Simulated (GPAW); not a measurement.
# Ni (Fm-3m) in GPAW: further runs, part 2 of 2

GPAW 26.7.0.

## Step 6: Band structure, r2SCAN, collinear spin, ferromagnetic start

run.py

```python
import spglib
from ase import Atoms
from ase.dft.bandgap import bandgap
from ase.io import read, write
from ase.units import GPa
from gpaw import GPAW, PW

atoms = read('Ni.cif')
cell, positions, numbers = spglib.find_primitive(
    (atoms.cell[:], atoms.get_scaled_positions(), atoms.numbers), symprec=1e-4)
atoms = Atoms(numbers, cell=cell, scaled_positions=positions, pbc=True)
atoms.set_initial_magnetic_moments([1.0])

calc = GPAW(mode=PW(600),
            xc='MGGA_X_R2SCAN+MGGA_C_R2SCAN',
            kpts={'size': (11, 11, 11), 'gamma': True},
            occupations={'name': 'fermi-dirac', 'width': 0.05},
            nbands=17,
            convergence={'density': 1e-05, 'energy': 1e-05},
            maxiter=150,
            txt='gpaw.txt')
atoms.calc = calc
energy = atoms.get_potential_energy()
forces = atoms.get_forces()
stress = atoms.get_stress()
calc.write('gs.gpw')
write('result.traj', atoms)
print(f'Energy: {energy:.6f} eV')
print('Forces (eV/A):')
print(forces.round(4))
print('Stress (GPa):', (stress / GPa).round(3))
print('Moments:', calc.get_magnetic_moments().round(3))
print('Fermi level:', round(calc.get_fermi_level(), 4), 'eV')
print(f'Gap: {bandgap(calc)[0]:.4f} eV, direct: {bandgap(calc, direct=True)[0]:.4f} eV')

path = atoms.cell.bandpath('GXWKGLUWLK,UX', npoints=60, eps=1e-4)
bs_calc = calc.fixed_density(kpts=path, symmetry='off', nbands=25,
                             convergence={'bands': 'CBM+6.0', 'eigenstates': 1e-6}, txt='bands.txt')
bs = bs_calc.band_structure()
bs.write('bs.json')
print(f'Gap on the path: {bandgap(bs_calc)[0]:.4f} eV')
```

Ni.cif is that of step 5.

Potentials or basis: GPAW PAW data sets (gpaw-data 1.2.1), pw.

The run is started by

```sh
$ OMP_NUM_THREADS=1 python run.py
```

gpaw.txt:

```text
__  _  _
 | _ |_)|_||  |
 |__||  | ||/\| - 26.7.0

Input parameters:
  mode=PW(ecut=600.0),
  convergence={'density': 1e-05, 'energy': 1e-05},
  kpts=MonkhorstPack(size=(11, 11, 11), gamma=True),
  maxiter=150,
  nbands=17,
  occupations=Occupations(name='fermi-dirac', width=0.05),
  xc=XC(name='MGGA_X_R2SCAN+MGGA_C_R2SCAN')

Diagonalizing LCAO Hamiltonian
Converting LCAO to pw mode

       Ni

Atoms  # Å, Bohr magnetons
|   | symbol |        x |        y |        z |    initial magnetic moments |
|---|--------|----------|----------|----------|-----------------------------|
| 0 |     Ni | 0.000000 | 0.000000 | 0.000000 | ( 0.0000,  0.0000,  1.0000) |

Unit cell  # Å
| periodic |        x |        y |        z |  lengths |    angles |
|----------|----------|----------|----------|----------|-----------|
|      yes | 0.000000 | 1.737573 | 1.737573 | 2.457299 | 60.000000 |
|      yes | 1.737573 | 0.000000 | 1.737573 | 2.457299 | 60.000000 |
|      yes | 1.737573 | 1.737573 | 0.000000 | 2.457299 | 60.000000 |

Number of symmetries: 48
Symmetry operations  # r_c * U_cc + t_c -> r_c
|    | kind |            matrix            |
|----|------|------------------------------|
|  0 |  σ   |  1, 0, 0,  1, 0,-1,  1,-1, 0 |
|  1 |  C2  |  1, 0, 0,  1,-1, 0,  1, 0,-1 |
|  2 |  E   |  1, 0, 0,  0, 1, 0,  0, 0, 1 |
|  3 |  σ   |  1, 0, 0,  0, 0, 1,  0, 1, 0 |
|  4 |  C4  |  1, 0,-1,  1, 0, 0,  1,-1, 0 |
|  5 |  S6  |  1, 0,-1,  1,-1, 0,  1, 0, 0 |
|  6 |  σ   |  1, 0,-1,  0, 1,-1,  0, 0,-1 |
|  7 |  C3  |  1, 0,-1,  0, 0,-1,  0, 1,-1 |
|  8 |  S6  |  1,-1, 0,  1, 0, 0,  1, 0,-1 |
|  9 |  C4  |  1,-1, 0,  1, 0,-1,  1, 0, 0 |
| 10 |  C3  |  1,-1, 0,  0,-1, 1,  0,-1, 0 |
| 11 |  σ   |  1,-1, 0,  0,-1, 0,  0,-1, 1 |
| 12 |  σ   |  0, 1, 0,  1, 0, 0,  0, 0, 1 |
| 13 |  C4  |  0, 1, 0,  0, 1,-1, -1, 1, 0 |
| 14 |  C3  |  0, 1, 0,  0, 0, 1,  1, 0, 0 |
| 15 |  S6  |  0, 1, 0, -1, 1, 0,  0, 1,-1 |
| 16 |  C2  |  0, 1,-1,  1, 0,-1,  0, 0,-1 |
| 17 |  σ   |  0, 1,-1,  0, 1, 0, -1, 1, 0 |
| 18 |  S4  |  0, 1,-1,  0, 0,-1,  1, 0,-1 |
| 19 |  C4  |  0, 1,-1, -1, 1, 0,  0, 1, 0 |
[... 125 lines left out ...]
  ecut: 4800.0  # eV

xc functional:
  name: MGGA_X_R2SCAN+MGGA_C_R2SCAN with 2 nearest neighbor stencil

convergence criteria:
- Maximum integral of absolute [dens]ity change: 1e-05 electrons / valence electron
- Maximum [total energy] change in last 3 cyles: 1e-05 eV / valence electron
- Maximum integral of absolute [eigenst]ate change: 4e-08 eV^2 / valence electron
maximum number of iterations: 150

SCF iterations
|iter     | |      energy | eigst |  dens |  magmom |
|---------|-|-------------|-------|-------|---------|
|iter:   1| |  -13.874964 | -0.04 |       |  +1.0009|
|iter:   2| |  -12.667102 | -1.85 | -1.67 |  +0.9924|
|iter:   3| |  -15.991849 | -0.93 | -1.52 |  -0.3997|
|iter:   4| |  -12.542949 | -0.93 | -0.54 |  +0.7940|
|iter:   5| |  -12.789722 | -2.82 | -1.93 |  +0.8202|
|iter:   6| |  -12.789012 | -5.09 | -1.84 |  +0.8223|
|iter:   7| |  -12.785854 | -4.58 | -1.83 |  +0.8202|
|iter:   8| |  -12.777777 | -4.59 | -1.93 |  +0.8266|
|iter:   9| |  -12.787003 | -3.73 | -2.05 |  +0.7976|
|iter:  10| |  -12.793237 | -4.00 | -2.28 |  +0.7703|
|iter:  11| |  -12.798381 | -4.32 | -2.37 |  +0.7343|
|iter:  12| |  -12.800772 | -4.69 | -2.71 |  +0.7154|
|iter:  13| |  -12.801709 | -5.34 | -2.49 |  +0.7104|
|iter:  14| |  -12.802292 | -5.73 | -2.38 |  +0.7105|
|iter:  15| |  -12.800699 | -4.85 | -2.33 |  +0.7202|
|iter:  16| |  -12.801358 | -5.23 | -2.91 |  +0.7245|
|iter:  17| |  -12.801265 | -5.87 | -2.83 |  +0.7411|
|iter:  18| |  -12.802327 | -4.07 | -2.90 |  +0.7728|
|iter:  19| |  -12.802415 | -5.66 | -3.09 |  +0.7695|
|iter:  20| |  -12.802422c| -6.99 | -3.42 |  +0.7703|
|iter:  21| |  -12.802404c| -6.70 | -3.87 |  +0.7677|
|iter:  22| |  -12.802406c| -8.00c| -4.46 |  +0.7682|
|iter:  23| |  -12.802399c| -7.64c| -4.56 |  +0.7675|
|iter:  24| |  -12.802400c| -7.93c| -4.88 |  +0.7677|
|iter:  25| |  -12.802400c| -8.63c| -5.63c|  +0.7676|

Converged in 25 steps
Energy contributions relative to reference atoms: (reference = -41367.998447)

Energy contributions:
  Kinetic:          15.800479
  Coulomb:         -12.887467
  Zero:              0.073084
  External:          0.000000
  Xc:              -15.782729
  Entropy:          -0.011535
  Spinorbit:         0.000000
  ----------------------------
  Free energy:     -12.808168
  Extrapolated:    -12.802400

dipole moment: (-7.108630, -7.108630, -7.108630)  # |e|*Ang

Total magnetic moment: (0.000000, 0.000000, 0.767643)

Local magnetic moments
|        x |        y |        z |
|----------|----------|----------|
| 0.000000 | 0.000000 | 0.837172 |  # Ni   0

Fermi level: 9.070
Eigenvalues  # (at kpt = [0.000, 0.000, 0.000])
| band index |      eig [eV] | occ [0-1] |      eig [eV] | occ [0-1] |
|------------|---------------|-----------|---------------|-----------|
|          0 |       -57.664 |     1.000 |       -56.246 |     1.000 |
|          1 |       -57.664 |     1.000 |       -56.246 |     1.000 |
|          2 |       -57.664 |     1.000 |       -56.246 |     1.000 |
|          3 |        -0.854 |     1.000 |        -1.233 |     1.000 |
|          4 |         5.858 |     1.000 |         7.303 |     1.000 |
|          5 |         5.858 |     1.000 |         7.303 |     1.000 |
[... 9 lines left out ...]
|         15 |        40.614 |     0.000 |        40.804 |     0.000 |
|         16 |        44.325 |     0.000 |        44.348 |     0.000 |

No gap
No difference between direct/indirect transitions

Forces  # eV/Ang
|        x |        y |       z |
|----------|----------|---------|
| -0.00000 | -0.00000 | 0.00000 |  # Ni   0

Stress tensor  # eV/Ang^3
|         x |         y |         z |
|-----------|-----------|-----------|
| -0.029761 | -0.000000 |  0.000000 |
| -0.000000 | -0.029761 |  0.000000 |
|  0.000000 |  0.000000 | -0.029761 |

# Writing to gs.gpw (mode='')
```

What came out:

```yaml
Free_energy: -12.8082 eV
Pressure: 4.8 GPa
Band_gap_along_the_path: none (metal or under the smearing width)
Net_moment: 0.77 μB per cell
Site_moments: Ni +0.84 μB
```

Levels at the corners of the path, in eV from the Fermi level:
Spin up:
| point | band 4 | band 5 | band 6 | band 7 | band 8 | band 9 | band 10 |
| --- | --- | --- | --- | --- | --- | --- | --- |
| Γ | -9.92 | -3.21 | -3.21 | -3.21 | -1.82 | -1.82 | 25.00 |
| X | -5.48 | -5.09 | -1.07 | -1.07 | -1.04 | 2.29 | 9.66 |
| W | -4.55 | -3.87 | -3.87 | -1.89 | -1.07 | 7.97 | 7.97 |
| K | -4.79 | -4.54 | -2.83 | -1.64 | -1.35 | 5.81 | 7.49 |
| Γ | -9.92 | -3.21 | -3.21 | -3.21 | -1.82 | -1.82 | 25.00 |
| L | -5.68 | -3.13 | -3.13 | -1.16 | -1.16 | -0.72 | 5.86 |
| U | -4.79 | -4.54 | -2.83 | -1.64 | -1.35 | 5.81 | 7.49 |
| W | -4.55 | -3.87 | -3.87 | -1.89 | -1.07 | 7.97 | 7.97 |
| L | -5.68 | -3.13 | -3.13 | -1.16 | -1.16 | -0.72 | 5.86 |
| K | -4.79 | -4.54 | -2.83 | -1.64 | -1.35 | 5.81 | 7.49 |
| U | -4.79 | -4.54 | -2.83 | -1.64 | -1.35 | 5.81 | 7.49 |
| X | -5.48 | -5.09 | -1.07 | -1.07 | -1.04 | 2.29 | 9.66 |
Spin down:
```tsv
point	band 5	band 6	band 7	band 8	band 9	band 10
Γ	-1.77	-1.77	-1.77	-0.98	-0.98	24.35
X	-4.01	-0.15	0.64	0.64	1.86	10.05
W	-2.82	-2.82	-1.09	0.64	8.15	8.15
K	-3.61	-1.76	-0.81	0.32	6.04	7.74
Γ	-1.77	-1.77	-1.77	-0.98	-0.98	24.35
L	-2.14	-2.14	-1.04	0.23	0.23	6.64
U	-3.61	-1.76	-0.81	0.32	6.04	7.74
W	-2.82	-2.82	-1.09	0.64	8.15	8.15
L	-2.14	-2.14	-1.04	0.23	0.23	6.64
K	-3.61	-1.76	-0.81	0.32	6.04	7.74
U	-3.61	-1.76	-0.81	0.32	6.04	7.74
X	-4.01	-0.15	0.64	0.64	1.86	10.05
```

Caveat: the stock nickel data set gives pressures a few GPa off other programs; the PAW data sets were made with another functional, which shifts forces and pressure a little.

## Step 7: Overview

```csv
task,level,potentials or basis,eigensolver,band path,band points,V0 of scaled cells (Å³/atom),B0 (GPa)
equation of state,revTPSS+D4,"GPAW PAW data sets (gpaw-data 1.2.1), pw",davidson,-,-,-,-
equation of state,SCAN,"GPAW PAW data sets (gpaw-data 1.2.1), pw",-,-,-,-,-
equation of state,PBEsol+D3(BJ),"PAW data sets generated in the run's folder for this functional, pw",-,-,-,10.22,254
equation of state,BP86,"PAW data sets generated in the run's folder for this functional, pw",-,-,-,10.97,202
band structure,r2SCAN,"GPAW PAW data sets (gpaw-data 1.2.1), pw",-,"GXWKGLUWLK,UX",60,-,-
```

Alike in all rows: spin collinear, ferromagnetic start; cell as given; k mesh 11 × 11 × 11; cutoff (eV) 600; smearing fermi-dirac 0.05 eV.

Caveats: the PAW data sets were made with another functional, which shifts forces and pressure a little (some runs); the stock nickel data set gives pressures a few GPa off other programs (some runs).

Absolute energies hang on the potentials; compare differences alone.
